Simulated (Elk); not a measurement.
Crystal: Bi2Te3 (Tellurobismuthite).

```
CELL_PARAMETERS angstrom
2.19300 1.26613 10.16567
-2.19300 1.26613 10.16567
0.00000 -2.53226 10.16567
ATOMIC_POSITIONS crystal
Bi 0.60000 0.60000 0.60000
Bi 0.40000 0.40000 0.40000
Te 0.79050 0.79050 0.79050
Te 0.20950 0.20950 0.20950
Te 0.00000 0.00000 0.00000
```

Base run:

- Program: Elk 11.2.3 (patched build)
- Functional: TB-mBJ
- Potentials or basis: APW+lo
- rgkmax: 8
- k mesh: 7 × 7 × 7
- Occupations: fermi-dirac, width 0.05 eV
- Spin: no spin polarisation

Its results: band gap on the k mesh 0.56 eV, direct.

Task: The run is repeated on the same cell with these changes: functional from TB-mBJ to PBE. What comes out?

Result: Band gap on the k mesh 0.28 eV, direct.

Caveats: spin-orbit coupling is left out, which as a rule narrows the gap of such compounds by several tenths of an eV; this is a model potential without an energy functional, so only levels have meaning (some runs).

Not every run made on this cell is shown here.

Wall-clock times with 5 atoms in the input: PBE band structure, 2.7 min on 8 threads of Intel Xeon at 2.7 GHz; TB-mBJ band structure, 25 min on 8 threads of Intel Xeon Platinum 8488C (Sapphire Rapids). Each time covers all that its run computed. The hosts were shared, so the times are rough.
